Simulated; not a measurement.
# ScS (Fm-3m): further runs

One crystal, ScS, is run at these levels: revPBE, LDA; tasks: band structure, phonons.

All numbers are computed with an electronic-structure code; they aren't measurements. Logs are shortened: lines on timing, memory, paths and dates and some standing lists are left out, and cuts for length are marked.

### Step 1. Starting point

Symmetry: Fm-3m, No. 225, cubic system. Conventional cell: a = 5.166 Å, b = 5.166 Å, c = 5.166 Å, α = 90.00°, β = 90.00°, γ = 90.00°. Sc (site symmetry m-3m) has 6 S at 2.58 Å as nearest neighbours. S (site symmetry m-3m) is surrounded by 6 Sc at 2.58 Å.

### Step 2. Band structure, revPBE

File input.yaml:

```yaml
crystal:
  lattice:
    - [0.0, 2.583, 2.583]
    - [2.583, 0.0, 2.583]
    - [2.583, 2.583, 0.0]
  atoms:
    - { symbol: Sc, position: [0.5, 0.5, 0.5] }
    - { symbol: S, position: [0.0, 0.0, 0.0] }
kpoints:
  mp_grid: { grid: [9, 9, 9] }
  band_path:
    path:
      - [0.0, 0.0, 0.0]
      - [0.5, 0.0, 0.5]
      - [0.5, 0.25, 0.75]
      - [0.375, 0.375, 0.75]
      - [0.0, 0.0, 0.0]
      - [0.5, 0.5, 0.5]
      - [0.625, 0.25, 0.625]
      - [0.5, 0.25, 0.75]
    npoints: 6
scf:
  occupations: { method: fermi_dirac, width: 0.05 }
hamiltonian:
  xc: revpbe
  pseudopotentials: { kind: all_electron, lapw: { basis_error: 0.001 } }
output:
  forces: true
  stress: true
  eigenvalues: true
```

Potentials or basis: all-electron LAPW, scalar-relativistic.

Launch:

```sh
$ dft run input.yaml --threads 1 --pin off --max-ram 3072MiB --backend cpu --events-out ev --progress --plain --runs-dir out
```

Log:

```text
Warning: RAYON_NUM_THREADS=1 ignored (pool sized by the plan → 1); use --threads N
LAPW: plane waves up to 7.625 Å⁻¹, error target 1.0e-3 eV per atom; small_component_spin mean_spin; S in spheres of 1.155 Å, 14 of its electrons in bands, Dirac shells []; Sc in spheres of 1.428 Å, 11 of its electrons in bands, Dirac shells [] (how accurate: hamiltonian.pseudopotentials.lapw.basis_error, Limitations)
Engine: dft, aarch64-unknown-linux-gnu
Pseudopotentials: kind: all_electron
Pseudopotential: Sc, LAPW, valence charge 11, lapw/all_electron/scalar/gaussian/Sc, Koelling and Harmon's equation, gaussian nucleus
Pseudopotential: S, LAPW, valence charge 14, lapw/all_electron/scalar/gaussian/S, Koelling and Harmon's equation, gaussian nucleus
Functional definition: revPBE
  parameter kappa = 1.245
  parameter beta = 0.06672455060314922
  exchange = pbe_x(kappa = kappa, mu = beta*pi^2/3)
  correlation = pbe_c(beta = beta)
Crystal: 2 atoms, lattice volume = 34.467 Å³
Basis set: ecut = 221.49093347007317 eV, 259 PW (Γ), exchange–correlation at level 2
Bands: 17, of which v1, the nominal top of the filled ones, is band 13 counted from 1 (12 counted from 0)
Symmetry: 48 space group operations
Space group: Fm-3m (ITA 225), of the structure as read, at distance tolerance 3.3e-5 Å
k-points: 35 of 729
Non-local potential: Sc, projectors of the file, none
Non-local potential: S, projectors of the file, none
Initial density: superposition of atomic densities (chi_scale 0.1, normalization cell, long waves kept (reshape's long-wave potential 0.00 eV rms))
Initial wavefunctions: plane waves of lowest kinetic energy (no species holds an atomic orbital)
Functional: x = revpbe(κ = 1.245, μ = 0.2195149727645171), c = pbe(β = 0.06672455060314922)
iter 1 solved again at ethr=2.03e-3 eV; its pass at ethr=1.00e-1 eV (dr2=5.08e-1 eV) is discarded
SCF iter   1: F=—  HF=-31667.620847 eV  |F-HF|=—  |Δ(HF+E_count)|=         —  Δρ=2.92e-2  dr2=5.12e-1  ethr=2.03e-3  ⟨swp⟩=2.2  Hψ=7697  notcnv=0
automatic band count: the SCF goes on with 21 bands, as 17 were too few: the levels above may hold too much charge
preconditioner: auto → Kerker (q_TF=auto, 2.586 Å⁻¹)  [metal: Δε(μ)=0.050 eV  Ē_g=11.852 eV  σ=0.050 eV  W_gap=0.24  n_scr=14 (ndim 8)  ℏωp=19.0 eV  f_vac=0.000  D(μ)=1.22/eV (n_scr^D=14)]
SCF iter   2: F=—  HF=-31667.469452 eV  |F-HF|=—  |Δ(HF+E_count)|=   1.51e-1  Δρ=1.36e-2  dr2=1.07e-1  ethr=2.03e-3  ⟨swp⟩=2.0  Hψ=2240  notcnv=0
SCF iter   3: F=—  HF=-31667.469564 eV  |F-HF|=—  |Δ(HF+E_count)|=   1.11e-4  Δρ=9.73e-3  dr2=5.76e-2  ethr=4.29e-4  ⟨swp⟩=2.0  Hψ=1980  notcnv=0
iter 4 solved again at ethr=2.29e-6 eV; its pass at ethr=2.30e-4 eV (dr2=5.73e-4 eV) is discarded
SCF iter   4: F=—  HF=-31667.470638 eV  |F-HF|=—  |Δ(HF+E_count)|=         —  Δρ=1.69e-3  dr2=5.74e-4  ethr=2.29e-6  ⟨swp⟩=2.0  Hψ=3554  notcnv=0
the basis was enlarged: its passes take 245.3 KiB over the memory plan, 1 of 1 planned eigensolver slots
SCF iter   5: F=—  HF=-31667.469980 eV  |F-HF|=—  |Δ(HF+E_count)|=   6.58e-4  Δρ=3.23e-4  dr2=2.05e-5  ethr=2.29e-6  ⟨swp⟩=3.0  Hψ=2039  notcnv=0
SCF iter   6: F=—  HF=-31667.470000 eV  |F-HF|=—  |Δ(HF+E_count)|=   1.98e-5  Δρ=1.32e-4  dr2=7.03e-6  ethr=8.21e-8  ⟨swp⟩=3.0  Hψ=2049  notcnv=0
SCF iter   7: F=—  HF=-31667.470003 eV  |F-HF|=—  |Δ(HF+E_count)|=   2.87e-6  Δρ=2.82e-5  dr2=1.90e-7  ethr=2.81e-8  ⟨swp⟩=3.0  Hψ=2031  notcnv=0
SCF iter   8: F=-31667.470003 eV  HF=-31667.470003 eV  |F-HF|=3.01e-8  |Δ(HF+E_count)|=   2.35e-7  Δρ=7.70e-6  dr2=2.58e-8  ethr=7.59e-10  ⟨swp⟩=3.0  Hψ=2099  notcnv=0
SCF 1 converged in 8 iterations: F = -31667.470003 eV  dr2 = 2.58e-8
NSCF: frozen V_eff on 43 k-points
SCF converged after 8 iterations
Free energy (F): -31667.470003 eV
Harris-Foulkes:  -31667.470003 eV  (|F-HF|=3.01e-8)
Internal energy: -31667.461429 eV  (E = F + TS)
E sigma→0 (E₀):  -31667.465716 eV
Entropy (-TS):   -0.008574 eV (-4.287 meV/atom)
Fermi energy:    13.303887 eV
--- Per-component energies (eV) ---
  E_band       = -1329.538279
  E_kinetic    = 31898.666311
  E_xc         = -1770.733294
  E_electrostatic = -61795.394446  (all electrons and nuclei)
  E_smearing   = -0.008574  (= −TS)
  E_closure    = 0.000000  (closes the sum)
  E_atoms      = -31655.710878  (free atoms, spherical and without spin; not in F)
  Σ components = -31667.470003   (vs F -31667.470003, Δ=0.00e0)
  Basis errors (estimates in eV, not in F): energy 2.8e-4 per atom: plane waves 2.3e-4 (1.3e-4 summed), levels above the bands 2.4e-80, relativity 3.5e-8, radial functions 4.3e-5, core shells 2.2e-7; eigenvalues (radial functions only) 3.0e-6; not estimated: angular momenta, meshes, grids; target (lapw.basis_error) 1.0e-3; muffin-tin radii S 1.155 Å, Sc 1.428 Å
--- Forces (eV/Å), atoms counted from 1 ---
  atom   1  Sc    -0.00000000    -0.00000000     0.00000000
  atom   2  S     -0.00000000     0.00000000    -0.00000000
  max |Σ_I F_I| component: 1.28e-30 eV/Å
--- Stress (GPa, compression-positive) ---
        5.262914       0.000000       0.000000
        0.000000       5.262914      -0.000000
        0.000000      -0.000000       5.262914
  P = ⅓ Tr σ = 5.2629 GPa (52.629 kbar)
--- Band table (eV; the first three rows and the last of 35) ---
  k-point 0: bands = ["-193.8623", "-138.4770", "-138.4770", "-138.4770", "-37.1167", "-15.6760", "-15.6760", "-15.6760", "-2.3413", "10.2668", "10.2668", "10.2668", "12.9914", "12.9914", "12.9914", "13.4898", "13.4898", "16.0058", "21.9405", "23.5374", "23.5374"]
  k-point 1: bands = ["-193.8623", "-138.4770", "-138.4770", "-138.4770", "-37.1147", "-15.6995", "-15.6780", "-15.6780", "-2.2031", "9.4608", "9.8640", "9.8640", "13.2045", "13.2045", "13.2197", "14.0477", "14.0477", "16.6489", "21.6906", "23.2967", "23.2967"]
  k-point 2: bands = ["-193.8623", "-138.4770", "-138.4770", "-138.4770", "-37.1096", "-15.7584", "-15.6832", "-15.6832", "-1.8278", "7.9882", "9.1610", "9.1610", "13.5601", "13.7079", "13.7079", "15.2838", "15.2838", "17.7413", "21.0941", "22.3313", "22.3313"]
  k-point 34: bands = ["-193.8623", "-138.4770", "-138.4770", "-138.4770", "-37.0944", "-15.7980", "-15.7736", "-15.7378", "-1.0019", "7.1494", "7.6600", "8.0114", "13.7286", "14.4757", "15.2788", "15.6138", "15.8713", "19.9734", "20.4511", "20.8559", "22.3521"]
```

Run time: 8.9 s. Hardware: 1 thread of Arm Neoverse V1, shared host; peak memory 0.28 GiB.

Results:

- Free energy: -31667.4700 eV
- Pressure: 5.3 GPa
- Band gap along the path: none (metal or under the smearing width)

Levels at the corners of the path, in eV from the Fermi level:
```csv
point,band 11,band 12,band 13,band 14,band 15,band 16
Γ,-3.04,-3.04,-0.31,-0.31,-0.31,0.19
X,-4.28,-4.28,-2.21,1.05,2.32,2.32
W,-5.82,-5.46,0.80,0.80,1.96,2.33
K,-5.93,-4.73,-0.48,1.98,2.16,2.43
Γ,-3.04,-3.04,-0.31,-0.31,-0.31,0.19
L,-5.05,-5.05,1.78,1.78,2.04,2.34
U,-5.93,-4.73,-0.48,1.98,2.16,2.43
W,-5.82,-5.46,0.80,0.80,1.96,2.33
```

### Step 3. Phonons, LDA

File input.yaml:

```yaml
crystal:
  lattice:
    - [0.0, 2.583, 2.583]
    - [2.583, 0.0, 2.583]
    - [2.583, 2.583, 0.0]
  atoms:
    - { symbol: Sc, position: [0.5, 0.5, 0.5] }
    - { symbol: S, position: [0.0, 0.0, 0.0] }
kpoints:
  mp_grid: { grid: [7, 7, 7] }
scf:
  occupations: { method: fermi_dirac, width: 0.05 }
hamiltonian:
  xc: lda
  pseudopotentials: { kind: all_electron, lapw: { basis_error: 0.001 } }
output: {}
phonons:
  method: fd
  supercell: [1, 1, 1]
```

Potentials or basis: all-electron LAPW, scalar-relativistic.

Launch:

```sh
$ dft run input.yaml --threads 1 --pin off --max-ram 3072MiB --backend cpu --events-out ev --progress --plain --runs-dir out
```

Log:

```text
Warning: RAYON_NUM_THREADS=1 ignored (pool sized by the plan → 1); use --threads N
LAPW: plane waves up to 7.836 Å⁻¹, error target 1.0e-3 eV per atom; small_component_spin mean_spin; S in spheres of 1.126 Å, 14 of its electrons in bands, Dirac shells []; Sc in spheres of 1.379 Å, 11 of its electrons in bands, Dirac shells [] (how accurate: hamiltonian.pseudopotentials.lapw.basis_error, Limitations)
[... 4 set-up lines as earlier in the session ...]
Functional definition: SPW92
  exchange = slater_x
  correlation = pw_c
Crystal: 2 atoms, lattice volume = 34.467 Å³
Basis set: ecut = 233.96160704982591 eV, 283 PW (Γ), exchange–correlation at level 2
Bands: 17, of which v1, the nominal top of the filled ones, is band 13 counted from 1 (12 counted from 0)
[... 1 set-up line as earlier in the session ...]
k-points: 20 of 343
[... 4 set-up lines as earlier in the session ...]
Functional: x = slater, c = lda
iter 1 solved again at ethr=1.98e-3 eV; its pass at ethr=1.00e-1 eV (dr2=4.94e-1 eV) is discarded
SCF iter   1: F=—  HF=-31583.393529 eV  |F-HF|=—  |Δ(HF+E_count)|=         —  Δρ=2.86e-2  dr2=4.95e-1  ethr=1.98e-3  ⟨swp⟩=2.0  Hψ=4375  notcnv=0
automatic band count: the SCF goes on with 21 bands, as 17 were too few: the levels above may hold too much charge
preconditioner: auto → Kerker (q_TF=auto, 2.586 Å⁻¹)  [metal: Δε(μ)=0.127 eV  Ē_g=11.694 eV  σ=0.050 eV  W_gap=0.47  n_scr=14 (ndim 8)  ℏωp=19.0 eV  f_vac=0.000  D(μ)=0.94/eV (n_scr^D=8)]
SCF iter   2: F=—  HF=-31583.251133 eV  |F-HF|=—  |Δ(HF+E_count)|=   1.42e-1  Δρ=1.34e-2  dr2=1.02e-1  ethr=1.98e-3  ⟨swp⟩=2.0  Hψ=1280  notcnv=0
[... 30 lines left out ...]
SCF iter   5: F=—  HF=-31583.230044 eV  |F-HF|=—  |Δ(HF+E_count)|=  4.40e-10  Δρ=2.24e-6  dr2=1.67e-9  ethr=2.72e-11  ⟨swp⟩=2.1  Hψ=2246  notcnv=0
SCF iter   6: F=-31583.230044 eV  HF=-31583.230044 eV  |F-HF|=3.49e-10  |Δ(HF+E_count)|=  2.58e-10  Δρ=9.18e-7  dr2=2.76e-10  ethr=6.68e-12  ⟨swp⟩=2.0  Hψ=2243  notcnv=0
SCF 3 converged in 6 iterations: F = -31583.230044 eV  dr2 = 2.76e-10
SCF converged after 7 iterations
Free energy (F): -31583.230386 eV
Harris-Foulkes:  -31583.230386 eV  (|F-HF|=5.75e-10)
Internal energy: -31583.222037 eV  (E = F + TS)
E sigma→0 (E₀):  -31583.226212 eV
Entropy (-TS):   -0.008350 eV (-4.175 meV/atom)
Fermi energy:    12.921139 eV
--- Per-component energies (eV) ---
  E_band       = -1331.877454
  E_kinetic    = 31786.959732
  E_xc         = -1683.650781
  E_electrostatic = -61686.530988  (all electrons and nuclei)
  E_smearing   = -0.008350  (= −TS)
  E_closure    = 0.000000  (closes the sum)
  E_atoms      = -31569.291888  (free atoms, spherical and without spin; not in F)
  Σ components = -31583.230386   (vs F -31583.230386, Δ=0.00e0)
  Basis errors (estimates in eV, not in F): energy 2.6e-4 per atom: plane waves 2.5e-4 (1.5e-4 summed), levels above the bands 5.8e-81, relativity 3.0e-9, radial functions 5.0e-6, core shells 6.0e-7; eigenvalues (radial functions only) 1.2e-6; not estimated: angular momenta, meshes, grids; target (lapw.basis_error) 1.0e-3; muffin-tin radii S 1.126 Å, Sc 1.379 Å
--- Forces (eV/Å), atoms counted from 1 ---
  atom   1  Sc     0.00000000    -0.00000000     0.00000000
  atom   2  S     -0.00000000    -0.00000000    -0.00000000
  max |Σ_I F_I| component: 1.31e-31 eV/Å
--- Band table (eV; the first three rows and the last of 20) ---
  k-point 0: bands = ["-193.0141", "-138.7033", "-138.7033", "-138.7033", "-36.8539", "-15.7398", "-15.7398", "-15.7398", "-2.5895", "9.9900", "9.9900", "9.9900", "12.5355", "12.5355", "12.5355", "13.0445", "13.0445", "15.4879", "21.5588", "23.2706", "23.2706"]
  k-point 1: bands = ["-193.0141", "-138.7033", "-138.7033", "-138.7033", "-36.8504", "-15.7800", "-15.7433", "-15.7433", "-2.3603", "8.7469", "9.3603", "9.3603", "12.8694", "12.8694", "12.8698", "13.9451", "13.9451", "16.4960", "21.1611", "22.8072", "22.8072"]
  k-point 2: bands = ["-193.0141", "-138.7033", "-138.7033", "-138.7033", "-36.8425", "-15.8685", "-15.7512", "-15.7512", "-1.7837", "6.8501", "8.4834", "8.4834", "13.3887", "13.6420", "13.6420", "15.6667", "15.6667", "17.3346", "20.9287", "21.1316", "21.1316"]
  k-point 19: bands = ["-193.0141", "-138.7033", "-138.7033", "-138.7033", "-36.8297", "-15.8613", "-15.8585", "-15.7985", "-1.2245", "6.9296", "7.0507", "7.8685", "13.2164", "14.1558", "15.0404", "15.1534", "15.3750", "19.1235", "20.4281", "20.4548", "21.9648"]
--- Phonons: 2 displaced members + reference (amplitude 0.01 Å, Σ member SCF iterations 12) ---
  symmetry images taken by strict's conditions (phonons.symmetry_images: auto; settled by no image being taken that strict refuses)
  ASR residual: 2.351e-4 → 0.000e0 eV/Å²; symmetrization residual: 4.037e-5 eV/Å²
  largest component of a force at the reference: 4.3e-31 eV/Å
  ASR residual per site (eV/Å²): 2.35e-4 2.15e-4
  Γ frequencies (cm⁻¹): 0.00 0.00 0.00 315.61 315.61 315.61
  density of states and harmonic sums: on the 21×21×21 q-mesh, interpolated from the force constants of a 1×1×1 supercell (no non-analytic term)
  largest difference from the sums on the solved wave vectors: F 4.17e-1 eV, S 6.76e-4 and C_V 2.58e-4 eV/K
  zero-point energy: 0.080641 eV/cell   skipped modes (ω ≤ 0): 3   left out of the sums: 5.40e-5 of the cell's modes: C_V's classical limit lies that fraction below 3 k_B per atom; for a crystal, a wire or a layer, F and S can be off by more, and a phonons.interpolated_qmesh denser along its periods is the remedy for the sampling
```

phthermo.tsv:

```text
# format = dft-phthermo/1
# interpolated_qmesh = 21 21 21
# force_constants_supercell = 1 1 1
# non_analytic_term = not included (the non-analytic LO-TO correction is not applied to the interpolated dynamical matrix; polar crystals: no LO-TO splitting at GAMMA, and LO and other optical branches, acoustic branches and sound speeds, and with them the density of states and the thermodynamics, can be off between the wave vectors that the force constants were sampled on, most near GAMMA; a larger extent of the force constants narrows that region and is not shown to mend the acoustic slopes)
# zero_point_energy_ev = 8.0640576058e-2
# n_skipped_modes = 3
# share_of_modes_left_out = 5.3989849908e-5
# rigid_motions_known_by = geometry
# t_k	f_vib_ev	s_ev_per_k	c_v_ev_per_k
0.0000	8.0640576058e-2	0.0000000000e0	0.0000000000e0
10.0000	8.0640425832e-2	7.8142831745e-8	2.9471251210e-7
20.0000	8.0636708695e-2	8.4718226313e-7	2.7927807070e-6
30.0000	8.0617955055e-2	3.2985374014e-6	1.1315612081e-5
40.0000	8.0560190495e-2	8.9001640170e-6	3.0521112137e-5
50.0000	8.0425575272e-2	1.8778261724e-5	6.0728969320e-5
[... 93 lines left out ...]
990.0000	-6.0792020671e-1	1.1355958845e-3	5.1250788041e-4
1000.0000	-6.1930196458e-1	1.1407472100e-3	5.1259696668e-4
```

Run time: 18 s. Hardware: 1 thread of Arm Neoverse V1, shared host; peak memory 0.27 GiB.

What came out:

- Free energy: -31583.2304 eV
- Band gap on the k mesh: none (metal or under the smearing width)
- Highest phonon frequency at Γ: 316 cm⁻¹

Phonon frequencies in cm⁻¹ (negative: imaginary):
```csv
q point,frequencies
"(0.000, 0.000, 0.000)",0 0 0 316 316 316
```

Caveat: the k mesh is thin for a metal, which can move the energy by tens of meV per atom; a metal's response needs a denser mesh.
